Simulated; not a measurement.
# ZnO with Ga replacing Zn: Gradients around a point defect

Defect: Ga replacing Zn, cell charge +1, 48 atoms; a supercell of ZnO (wurtzite type, P6_3mc) built from an entry of the Crystallography Open Database (COD), with the ions relaxed around the defect (PBE).

```yaml
crystal:
  lattice:
    - [9.74820, 0.00000, 0.00000]
    - [-3.24940, 5.62813, 0.00000]
    - [0.00000, 0.00000, 10.40760]
  atoms:
    - { symbol: Ga, position: [0.11098, 0.33329, 0.00032] }
    - { symbol: Zn, position: [0.11104, 0.33320, 0.50167] }
    - { symbol: Zn, position: [0.10814, 0.83113, 0.00150] }
    - { symbol: Zn, position: [0.11106, 0.83337, 0.50077] }
    - { symbol: Zn, position: [0.44789, 0.33715, 0.00096] }
    - { symbol: Zn, position: [0.44477, 0.33370, 0.49999] }
    - { symbol: Zn, position: [0.44675, 0.83403, 0.00164] }
    - { symbol: Zn, position: [0.44459, 0.83333, 0.49993] }
    - { symbol: Zn, position: [0.77535, 0.33410, 0.00031] }
    - { symbol: Zn, position: [0.77750, 0.33294, 0.50002] }
    - { symbol: Zn, position: [0.77709, 0.83006, 0.00065] }
    - { symbol: Zn, position: [0.77794, 0.83361, 0.49997] }
    - { symbol: Zn, position: [0.22372, 0.16531, 0.25184] }
    - { symbol: Zn, position: [0.22304, 0.16725, 0.74731] }
    - { symbol: Zn, position: [0.22342, 0.67003, 0.25206] }
    - { symbol: Zn, position: [0.22294, 0.66725, 0.74725] }
    - { symbol: Zn, position: [0.55554, 0.16671, 0.25088] }
    - { symbol: Zn, position: [0.55539, 0.16643, 0.74841] }
    - { symbol: Zn, position: [0.55631, 0.66719, 0.25127] }
    - { symbol: Zn, position: [0.55576, 0.66697, 0.74847] }
    - { symbol: Zn, position: [0.88634, 0.16498, 0.25149] }
    - { symbol: Zn, position: [0.88807, 0.16604, 0.74746] }
    - { symbol: Zn, position: [0.88815, 0.66583, 0.25173] }
    - { symbol: Zn, position: [0.88826, 0.66613, 0.74847] }
    - { symbol: O, position: [0.11128, 0.33344, 0.18123] }
    - { symbol: O, position: [0.11103, 0.33321, 0.69302] }
    - { symbol: O, position: [0.11107, 0.83332, 0.19019] }
    - { symbol: O, position: [0.11204, 0.83410, 0.69289] }
    - { symbol: O, position: [0.44414, 0.33365, 0.19023] }
    - { symbol: O, position: [0.44399, 0.33307, 0.69152] }
    - { symbol: O, position: [0.44382, 0.83234, 0.19076] }
    - { symbol: O, position: [0.44373, 0.83276, 0.69134] }
    - { symbol: O, position: [0.77798, 0.33324, 0.18977] }
    - { symbol: O, position: [0.77785, 0.33254, 0.69158] }
    - { symbol: O, position: [0.77864, 0.83416, 0.19008] }
    - { symbol: O, position: [0.77821, 0.83444, 0.69140] }
    - { symbol: O, position: [0.22158, 0.16704, 0.44063] }
    - { symbol: O, position: [0.21713, 0.17394, 0.94391] }
    - { symbol: O, position: [0.22138, 0.66517, 0.44077] }
    - { symbol: O, position: [0.21671, 0.65156, 0.94380] }
    - { symbol: O, position: [0.55540, 0.16649, 0.44102] }
    - { symbol: O, position: [0.55345, 0.16417, 0.94019] }
    - { symbol: O, position: [0.55581, 0.66692, 0.44128] }
    - { symbol: O, position: [0.55664, 0.66862, 0.93993] }
    - { symbol: O, position: [0.89015, 0.16776, 0.44024] }
    - { symbol: O, position: [0.89963, 0.17505, 0.94361] }
    - { symbol: O, position: [0.88924, 0.66674, 0.44170] }
    - { symbol: O, position: [0.88909, 0.66621, 0.93977] }
```

Atoms are numbered from 1 in the order listed; like atoms form one site, named after its first atom.

The defect sits at fractional position (0.1110, 0.3333, 0.0003).

The numbers come from a DFT calculation (PBE, plane waves and PAW (field gradients read without the response of the frozen cores, which leaves them typically 4 to 6 % off), scalar-relativistic, 420 eV cutoff, Γ-centred 3×4×3 k-points, Fermi–Dirac smearing 0.01 eV, cell charge +1).

Conventions: |V_zz| ≥ |V_yy| ≥ |V_xx|, η = (V_xx − V_yy)/V_zz, C_Q = eQV_zz/h.

Moments used: Q(69Ga) = 171.0 mb; Q(17O) = -25.58 mb; Q(67Zn) = 122.0 mb.

(1) What gradients do the nuclei at and around the defect feel?

Results:

(1) The run is not spin-polarised.

| site | atoms alike | distance (Å) | to the next image (Å) | V_zz (10²¹ V/m²) | η | C_Q (MHz) |
| --- | --- | --- | --- | --- | --- | --- |
| Ga | 1 | 0.00 | 6.50 | 0.43 | 0.83 | 1.76 |
| O46 | 1 | 1.88 | 6.76 | 3.89 | 0.21 | -2.41 |
| O25 | 1 | 1.88 | 6.77 | 3.46 | 0.04 | -2.14 |
| O40 | 1 | 1.89 | 5.06 | 3.83 | 0.27 | -2.37 |
| O38 | 1 | 1.89 | 5.06 | 3.84 | 0.31 | -2.37 |
| O26 | 1 | 3.20 | 7.21 | -0.30 | 0.17 | 0.185 |
| Zn21 | 1 | 3.23 | 7.23 | 2.45 | 0.11 | 7.23 |
| Zn6 | 1 | 6.13 | 6.14 | 0.92 | 0.52 | 2.71 |
| O41 | 1 | 6.76 | 6.76 | -0.19 | 0.52 | 0.116 |

The nearest sites are listed, then the nearest (where missing) and the farthest of each element: 9 of 48 sites, with |V_zz| up to 3.67 on the others.

In the pure host the sites of O and Zn aren't cubic and carry a gradient already, which isn't given here, so their values aren't the defect's effect alone.

The impurity has 4 O at 1.88–1.89 Å.

The defect repeats with the cell of 48 atoms, so it feels its images. Zn6 and O41 lie about as near to a second image as to the first, so V_zz and η there (zeros too) aren't those beside a lone defect. The shape of the repeated cell lowers the symmetry of the defect's site from 3m to 1, so η and the spread among like neighbours partly reflect the cell. A uniform background compensates the cell's charge. With a gap of 0.7 eV on this mesh, small gradients can still move by 0.1 × 10²¹ V/m² or more as the k-mesh gets denser.

Run time: the run behind this (48 atoms in its input) needed 2.4 min (wall time) on 4 threads of AMD EPYC 9R45 (Zen 5), with a peak memory of 4.9 GiB. Command: `dft run input.yaml --threads 4 --pin off --max-ram 8192MiB --backend cpu --events-out ev --progress --plain --runs-dir out`. The machine was shared with other jobs. The program was a development build.
